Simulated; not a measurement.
# SiO₂ (P3_121), a vibration from a frozen displacement

Method: DFT r2SCAN, scalar-relativistic, plane waves, PAW. Settings: plane waves to 500 eV, k-mesh 6×6×4 (Γ-centred), Gaussian smearing 0.05 eV. No spin polarisation. Energies are free energies at this smearing, counted from the undisturbed cell; pressure is positive in compression.

Reference structure (relaxed at this level):

```
Si O
1.0
     4.26245   -2.46090    0.00000
     4.26245    2.46090    0.00000
     0.00000    0.00000    5.41684
Si O
3 6
Direct
  0.46900 0.00010 0.16667
  0.53079 0.46921 0.50000
  0.99990 0.53100 0.83333
  0.26869 0.58688 0.71525
  0.85548 0.41331 0.61808
  0.58669 0.14452 0.38192
  0.14433 0.26894 0.04860
  0.41312 0.73131 0.28475
  0.73106 0.85567 0.95140
```

Atom 1 (Si) is moved by x along the Cartesian unit vector (0.000, 1.000, 0.000); the cell and all other atoms stay fixed. The cell's volume is 113.64 Å³; the moved atoms weigh 28.085 u together and the others 152.164 u.

```
  x (Å)  ΔE (meV/cell) total force on the moved atoms along the move (eV/Å) pressure (GPa)
-0.2000         805.50                                                7.5388          2.0699
-0.1600         529.10                                                6.2643          1.3863
-0.1200         305.74                                                4.8858          0.8203
-0.0400          35.99                                                1.7720          0.1082
 0.0000           0.00                                                0.0003          0.0001
 0.0800         158.69                                               -4.1080          0.3836
 0.1600         684.08                                               -9.2255          1.7291
 0.2000        1113.01                                              -12.2847          2.8318
```

What frequency belongs to this motion?

The force constant is k = −dF/dx = 46.646 eV/Å², from the parabola through x = -0.0400, 0 and 0.0800. In every cell the moved atoms swing against the rest, so the mass is μ = m₁m₂/(m₁ + m₂) = 23.709 u, and ν̃ = 521.5 cm⁻¹ × √(|k|/μ) = 731 cm⁻¹. Steps this long are already anharmonic: the energies of the same points give k = 48.055 eV/Å², so the harmonic k is uncertain by that gap or more. The pattern needn't be a normal mode: ν̃² is then a weighted mean of the squared nonzero frequencies at the zone centre of this cell, taken without macroscopic field, so it lies between the lowest and the highest of them.

How far does the harmonic law reach?

At x = -0.200 Å, kx²/2 = 932.93 meV against the computed 805.50 meV (-13.7 %): the well softens in this direction at large amplitude.

Cost: 8 runs of about 8.9 core-minutes in all, on Arm Neoverse V2 (shared hosts).

The well is lopsided rather than generally soft: at 0.2000 Å the energy reaches 1113.01 meV on the positive side but only 805.50 meV on the negative, and the pair at 0.1600 Å shows the same order. The geometry explains this. A positive move drives the silicon almost head-on into one of its four oxygen neighbours, where short-range repulsion climbs steeply, while a negative move stretches that strong, polar covalent bond and compresses others only obliquely. The asymmetry is therefore mainly the cubic anharmonicity of Si–O stretching, with O–Si–O bending mixed in, which fits a frequency between the stretching and bending bands of quartz.

The pressure is positive at every displaced point, whichever way the atom moves. This suggests that the motion stiffens on compression and that its excitation would favour expansion of the lattice. The thermal expansion of quartz doesn't follow from this, since it depends heavily on soft, cooperative tilts of nearly rigid tetrahedra, which moving one silicon against a fixed oxygen framework doesn't sample.
